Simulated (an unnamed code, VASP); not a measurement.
HgS: VASP beside the unnamed code

File INCAR:

```
ALGO     = Normal         # electronic algorithm
EDIFF    = 1E-7           # SCF threshold, eV
ENCUT    = 520            # plane-wave cutoff, eV
GGA      = PE             # functional
ISIF     = 2              # what is computed and relaxed
ISMEAR   = 0              # smearing method
LASPH    = T              # aspherical terms in the spheres
LCHARG   = F              # write CHGCAR
LREAL    = F              # projectors in reciprocal space
LWAVE    = F              # write WAVECAR
NBANDS   = 16             # bands
NELM     = 60             # most SCF steps
PREC     = Accurate       # precision mode
SIGMA    = 0.013000000000000001 # smearing width, eV
```

File KPOINTS:

```
k-points
0
Gamma
  8 8 8
```

File POSCAR:

```
HgS
1.0
    0.0000000000      2.9258500000      2.9258500000
    2.9258500000      0.0000000000      2.9258500000
    2.9258500000      2.9258500000      0.0000000000
Hg S
1 1
Direct
    0.0000000000      0.0000000000      0.0000000000
    0.7500000000      0.7500000000      0.7500000000
```

input.yaml

```yaml
crystal:
  lattice:
    - [0.0, 2.92585, 2.92585]
    - [2.92585, 0.0, 2.92585]
    - [2.92585, 2.92585, 0.0]
  atoms:
    - { symbol: Hg, position: [0.0, 0.0, 0.0] }
    - { symbol: S, position: [0.75, 0.75, 0.75] }
hamiltonian:
  xc: pbe
  pseudopotentials: { kind: paw }
kpoints:
  mp_grid: { grid: [8, 8, 8] }
scf:
  occupations: { method: gaussian, width: 0.013 }
output:
  forces: true
  stress: true
  eigenvalues: true
  write_density: true
  write_potential: true
  elf: true
  volumetric_format: npy
```

Measurements of this composition are mostly on another form, of space group No. 152.

Alike in both runs: task single point; functional PBE; k mesh 8 × 8 × 8; occupations gaussian, width 0.013 eV; no spin polarisation.

```csv
,VASP,unnamed code
version,VASP 6.6.1,unnamed code
potentials or method,"VASP PAW PBE potentials, release 64 (Hg, S)",unnamed-code PAW
plane-wave cutoff (eV),520,420
valence electrons in the cell,18,26
```

```tsv
	VASP	unnamed code	unnamed code less VASP
gap on the k mesh at the Fermi level (eV)	none	none	-
pressure (GPa)	4.6	4.3	-0.32
```

A gap of «none» marks a metal or a gap that the smearing closes. The two sets of potentials don't hold the same shells in valence.

Spin-orbit coupling is left out, which matters for the levels of Hg.

Cost of the runs:

|  | VASP | unnamed code |
| --- | --- | --- |
| wall time | not given | 2.7 s |
| run on | 1 core | 2 threads |
| processor | Intel Xeon 6975P-C (Granite Rapids) | Intel Xeon at 2.5 GHz (Skylake/Cascade Lake) |
| launch command | `mpirun -np 1 vasp_std > vasp.out` | `dft run input.yaml --threads 2 --pin off --max-ram 5632MiB --backend cpu --events-out ev --progress --plain --runs-dir out` |

Each run was timed once on a shared host, so it is rough. A run may also have computed things that aren't shown. The unnamed code was a development build. These times show the scale of the cost.
